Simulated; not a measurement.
Input for the program (plane-wave DFT, PAW):

```yaml
crystal:
  lattice:
    - [4.70314624, 0.0, 0.0]
    - [0.0, 4.70314624, 0.0]
    - [0.0, 0.0, 8.76265872]
  atoms:
    - { symbol: Ba, position: [0.5, 0.0, 0.1716017039] }
    - { symbol: Ba, position: [0.0, 0.5, 0.8283982961] }
    - { symbol: I, position: [0.5, 0.0, 0.665196943] }
    - { symbol: I, position: [0.0, 0.5, 0.334803057] }
    - { symbol: F, position: [0.0, 0.0, 0.0] }
    - { symbol: F, position: [0.5, 0.5, 0.0] }
basis:
  ecutwfc: 420
kpoints:
  mp_grid: { grid: [6, 6, 4] }
hamiltonian:
  xc: lda
scf:
  occupations: { method: gaussian, width: 0.02 }
output:
  forces: true
  stress: true
  eigenvalues: true
  populations: true
```

It can be run as
```bash
dft run input.yaml --threads 1 --pin off --backend cpu --events-out ev --progress --plain --runs-dir out  # memory cap (--max-ram) not shown
```

Method: DFT LDA, scalar-relativistic, plane waves, PAW.

From the run's log, abridged:

```
Pseudopotentials: kind: paw
Pseudopotential: Ba, paw, valence charge 10, recommended cutoff 420 eV (normal)
Pseudopotential: I, paw, valence charge 17, recommended cutoff 420 eV (normal)
Pseudopotential: F, paw, valence charge 7, recommended cutoff 420 eV (normal)
Functional definition: SPW92
Crystal: 6 atoms, lattice volume = 193.826 Å³
Basis set: ecut = 420 eV, 3805 PW (Γ)
Bands: 41, of which v1, the nominal top of the filled ones, is band 34 counted from 1 (33 counted from 0)
Symmetry: 16 space group operations
Space group: P4/nmm (ITA 129), of the structure as read, at distance tolerance 5.8e-5 Å
k-points: 30 of 144
Initial density: superposition of atomic densities (neutral atoms: chi_scale 0, normalization atom), corrected by the library's trained network
Initial wavefunctions: pseudopotential atomic-orbital guess
Functional: x = slater, c = lda
SCF iter   1: F=—  HF=-27869.965457 eV  |F-HF|=—  |Δ(HF+E_count)|=         —  Δρ=9.26e-3  dr2=1.19e-1  ethr=1.77e-3  ⟨swp⟩=11.1  Hψ=6850  notcnv=0
SCF iter   2: F=—  HF=-27869.936339 eV  |F-HF|=—  |Δ(HF+E_count)|=   2.91e-2  Δρ=3.53e-3  dr2=1.16e-2  ethr=1.75e-4  ⟨swp⟩=3.0  Hψ=2381  notcnv=0  defer=62
SCF iter   3: F=—  HF=-27869.934251 eV  |F-HF|=—  |Δ(HF+E_count)|=   2.09e-3  Δρ=1.45e-3  dr2=2.94e-3  ethr=1.70e-5  ⟨swp⟩=2.7  Hψ=2104  notcnv=0  defer=64
SCF iter   4: F=—  HF=-27869.934034 eV  |F-HF|=—  |Δ(HF+E_count)|=   2.18e-4  Δρ=3.28e-4  dr2=1.33e-4  ethr=4.32e-6  ⟨swp⟩=2.5  Hψ=1984  notcnv=0  defer=64
SCF iter   5: F=—  HF=-27869.934038 eV  |F-HF|=—  |Δ(HF+E_count)|=   4.46e-6  Δρ=4.85e-5  dr2=6.06e-6  ethr=1.95e-7  ⟨swp⟩=2.1  Hψ=1901  notcnv=0  defer=64
SCF iter   6: F=—  HF=-27869.934042 eV  |F-HF|=—  |Δ(HF+E_count)|=   3.76e-6  Δρ=9.02e-6  dr2=2.16e-7  ethr=8.91e-9  ⟨swp⟩=2.5  Hψ=1734  notcnv=0  defer=64
SCF iter   7: F=-27869.934042 eV  HF=-27869.934042 eV  |F-HF|=6.39e-9  |Δ(HF+E_count)|=   4.93e-8  Δρ=2.29e-6  dr2=1.19e-8  ethr=1.47e-10  ⟨swp⟩=13.0  Hψ=6859  notcnv=0
SCF 1 converged in 7 iterations: F = -27869.934042 eV  dr2 = 1.19e-8
SCF converged after 7 iterations
Free energy (F): -27869.934042 eV
Harris-Foulkes:  -27869.934042 eV  (|F-HF|=6.39e-9)
Internal energy: -27869.934042 eV  (E = F + TS)
E sigma→0 (E₀):  -27869.934042 eV
Fermi energy:    6.489639 eV
--- Per-component energies (eV) ---
  E_band       = -953.812946
  E_kinetic    = 1121.769262
  E_local      = -6084.848939  (includes V_loc(G=0)·N_el)
  E_nonlocal   = 99.667191
  E_hartree    = 2845.824979
  E_xc         = -744.044641
  E_vxc        = -730.548230  (∫ρ·V_xc dr)
  E_paw        = -19810.271486  (= ΣΔE_a)
  E_vpaw       = -1051.513902  (= ΣTr[D̂ρ^β])
  E_aug_tail   = 0.004031  (compensation charges beyond the density's cutoff)
  E_ewald      = -5300.388402
  E_core_change = 2.353965  (= ΣΔE_core)
  E_smearing   =  0.000000  (= −TS)
--- Forces (eV/Å), atoms counted from 1 ---
  atom   1  Ba     0.00000000     0.00000000    -0.83313790
  atom   2  Ba     0.00000000     0.00000000     0.83313790
  atom   3  I      0.00000000     0.00000000     0.04745399
  atom   4  I      0.00000000     0.00000000    -0.04745399
  atom   5  F      0.00000000     0.00000000     0.00000000
  atom   6  F      0.00000000     0.00000000     0.00000000
--- Stress (GPa, compression-positive) ---
       -5.304594       0.000000       0.000000
        0.000000      -5.304594       0.000000
        0.000000       0.000000      -4.724848
  P = ⅓ Tr σ = -5.1113 GPa (-51.113 kbar)
--- Band table (eV; the first three rows and the last of 30) ---
  k-point 0: bands = ["-38.3317", "-38.3316", "-38.3286", "-38.3285", "-38.3142", "-38.3142", "-38.3140", "-38.3140", "-38.3093", "-38.3093", "-21.4322", "-21.3646", "-16.3139", "-16.2469", "-6.7394", "-6.6416", "-6.5671", "-6.5671", "-6.4133", "-6.4133", "-5.9588", "-5.8490", "1.3368", "1.4057", "1.4057", "1.4587", "1.9143", "1.9143", "3.2948", "4.0029", "4.0029", "4.5112", "4.5125", "4.5125", "8.4495", "8.6392", "9.1313", "9.4380", "10.0262", "10.6681", "10.7372"]
  k-point 1: bands = ["-38.3317", "-38.3316", "-38.3286", "-38.3285", "-38.3142", "-38.3142", "-38.3140", "-38.3140", "-38.3093", "-38.3092", "-21.4321", "-21.3647", "-16.3139", "-16.2469", "-6.7743", "-6.6076", "-6.5666", "-6.5666", "-6.4139", "-6.4139", "-5.9413", "-5.8627", "1.3124", "1.4065", "1.4065", "1.4588", "1.9112", "1.9112", "3.3903", "4.0234", "4.0234", "4.3342", "4.4943", "4.4943", "8.5400", "9.0119", "9.2829", "9.4333", "10.0453", "10.6340", "10.7247"]
  k-point 2: bands = ["-38.3317", "-38.3316", "-38.3286", "-38.3285", "-38.3142", "-38.3142", "-38.3140", "-38.3140", "-38.3093", "-38.3093", "-21.4321", "-21.3648", "-16.3139", "-16.2469", "-6.7984", "-6.5845", "-6.5660", "-6.5660", "-6.4145", "-6.4145", "-5.9050", "-5.8949", "1.2885", "1.4072", "1.4072", "1.4587", "1.9081", "1.9081", "3.5263", "4.0456", "4.0456", "4.1238", "4.4744", "4.4744", "8.6842", "9.0790", "9.6885", "9.7620", "10.0665", "10.3788", "10.5981"]
  k-point 29: bands = ["-38.3317", "-38.3317", "-38.3284", "-38.3284", "-38.3142", "-38.3142", "-38.3140", "-38.3140", "-38.3092", "-38.3092", "-21.3626", "-21.3626", "-16.3499", "-16.3499", "-6.5904", "-6.5904", "-6.5867", "-6.5867", "-6.4361", "-6.4361", "-6.0308", "-6.0308", "1.2862", "1.2862", "1.8610", "1.8610", "1.8922", "1.8922", "3.1203", "3.1203", "3.8490", "3.8490", "4.0043", "4.0043", "10.2488", "10.2488", "10.4484", "10.4484", "10.7217", "10.7217", "11.6583"]
--- Löwdin populations: 6 sites ---
  site symbol q [e]
     0     Ba      8.3304
     1     Ba      8.3304
     2      I     17.6463
     3      I     17.6463
     4      F      7.7754
     5      F      7.7754
  spilling = 0.007291 (of n_electrons = 68.000000)
```

The run converged.

The LDA single point behind this (6 atoms in its input) took 16 s on one thread (processor not recorded). The program was a development build.
